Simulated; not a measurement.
**CaSi2, a database entry at a rescaled volume**

```
Ca Si
1.0
     3.90482    0.00000    0.00000
    -1.95241    3.38167    0.00000
     0.00000    0.00000    5.27404
Ca Si
1 2
Direct
  0.00000 0.00000 0.00000
  0.33330 0.66670 0.40000
  0.66670 0.33330 0.60000
```

Method: r2SCAN, no spin polarisation; PAW, plane waves to 500 eV, 10×10×7 Γ-centred mesh, fermi-dirac occupations (width 0.1 eV), atoms fixed.

Question: Is it stable against the elements?

Answer: -0.36 eV an atom against the elements' usual phases (free molecules for gases, crystals otherwise, with no correction for O₂ or N₂), so it is bound against them; other compounds may still compete. Relaxing would lower it.

Question: Which atom feels the largest force, and which way?

Answer: The largest is on Si2 (and as large on other atoms): 1.02 eV/Å, components (0.00, 0.00, 1.02). It makes 65° with the line to a nearest neighbour, Si3 at 2.49 Å.

Question: What happens at the Fermi level?

Answer: It is a metal, with about 0.11 states/eV a cell as the mean within 0.25 eV of the Fermi level.

Question: Which element gives electrons and which takes them?

Answer: Bader charges in e: Ca +1.39, Si -0.70. In the mean Ca gives up most and Si takes most.

Question: Is the cell too large or too small?

Answer: The pressure is -4.1 GPa (compression positive), so with the atoms held at these fractions the cell would first shrink; the forces are large, so a full relaxation may end otherwise. The principal stresses -6.2, -3.0, -3.0 GPa differ, so its shape would change too.

Origin: a database entry at a rescaled volume.

Run time: the run behind this (3 atoms in its input) needed 30 s (wall time) on one thread (processor not recorded). The program was a development build.
